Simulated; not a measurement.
Runs of the program on SrFeO3. The structure is cubic, space group Pm-3m (No. 221). The conventional cell has a = 3.829 Å, b = 3.829 Å, c = 3.829 Å, α = 90.00°, β = 90.00°, γ = 90.00°. Sr (site symmetry m-3m) is surrounded by 12 O at 2.71 Å. Fe (site symmetry m-3m) has 6 O at 1.91 Å as nearest neighbours. O (site symmetry 4/mmm) has 2 Fe at 1.91 Å as nearest neighbours. The cell is a database's computed one.

```csv
task,level,spin,cell,k mesh,cutoff (eV),points for each segment of the path,gap on the mesh (eV),pressure (GPa),moment (μB),relaxed volume (Å³/atom)
relaxation of cell and atoms,RPBE,"collinear, ferromagnetic start",relaxed,7 × 7 × 7,420,-,none,0.0,3.81,11.85
relaxation of cell and atoms,revPBE+D3(BJ),"collinear, ferromagnetic start",relaxed,7 × 7 × 7,420,-,none,0.0,3.40,11.18
relaxation of cell and atoms,RPBE+D3(BJ),"collinear, ferromagnetic start",relaxed,7 × 7 × 7,420,-,none,0.0,(c),10.29
band structure,PBE,"non-collinear, ferromagnetic start, SOC",as given,5 × 5 × 5,420,14,none,0.2,3.10,-
band structure,r2SCAN,"collinear, ferromagnetic start",as given,7 × 7 × 7,500,14,none,-0.2,(b),-
relaxation of cell and atoms,RPBE+D4,"collinear, ferromagnetic start",relaxed,7 × 7 × 7,420,-,none,0.0,(a),11.40
```

Alike in all rows: potentials or basis built-in PAW; smearing fermi-dirac 0.05 eV.

Q: Estimate the missing entries.

A: (a) 3.73; (b) 3.90; (c) 3.14.

Caveats: a cell with one magnetic atom can't hold antiferromagnetic order, which such compounds often take; semilocal functionals often make such compounds metallic where correlation or magnetic order opens a gap, which also shifts bond lengths; the PAW data sets come from PBE, with cores solved anew for the run's functional, which leaves a small shift of forces and pressure (some runs); the plane-wave basis is chosen anew once the cell has moved, so the energies of steps on either side of that aren't comparable (some runs); pairwise dispersion overbinds metals, which lowers pressure and volume (some runs); the thresholds are loose for stress (some runs); the magnetic or orbital state may not be the lowest (some runs).

A k mesh can miss the band edges, and rows without SOC leave out spin-orbit coupling on Sr.

A gap of «none» marks a metal or a gap under the smearing width.

Wall times with 5 atoms in the input: revPBE+D3(BJ) cell relaxation, 27 s; r2SCAN band structure, 28 s; RPBE cell relaxation, 29 s; RPBE+D3(BJ) cell relaxation, 40 s; RPBE+D4 cell relaxation, 47 s; PBE band structure with spin-orbit coupling, 81 s. They ran on one thread of Intel Xeon at 2.3 GHz. Launch command: `dft run input.yaml --threads 1 --pin off --max-ram 3584MiB --backend cpu --events-out ev --progress --plain --runs-dir out`. This isn't a like-for-like benchmark. The hosts were shared with other jobs. The program was a development build.
